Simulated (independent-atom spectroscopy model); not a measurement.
Calculated for a thin film: kinematic factor at the mean atomic weight, Rutherford cross section in the laboratory frame with L'Ecuyer screening, area = atoms × cross section. Energy loss, isotope splitting and nuclear resonances are left out, resolution is ideal, and atoms about as light as the ion give no peak. Conditions: 2 MeV ⁴He ions, scattering angle 150°.

Question: Which composition gives this spectrum?

| energy (keV) | relative intensity |
| --- | --- |
| 770 | 4.4 |
| 1679 | 52.7 |
| 1769 | 100.0 |

In this model the signal per atom, relative to the largest, is 0.0222 for the peak at 770, 0.527 for the peak at 1679, 1.00 for the peak at 1769.

A. Rb₂Sb₃O₄
B. Rb₂Sb₃O
C. Rb₃SbO₃
D. RbSbO₂

Answer: D. Assignments: 770 O, 1679 Rb, 1769 Sb. Intensity over signal per atom gives O 4.4/0.0222 ≈ 200, Rb 52.7/0.527 ≈ 100, Sb 100.0/1.00 ≈ 100, in the ratio 2 : 1 : 1.
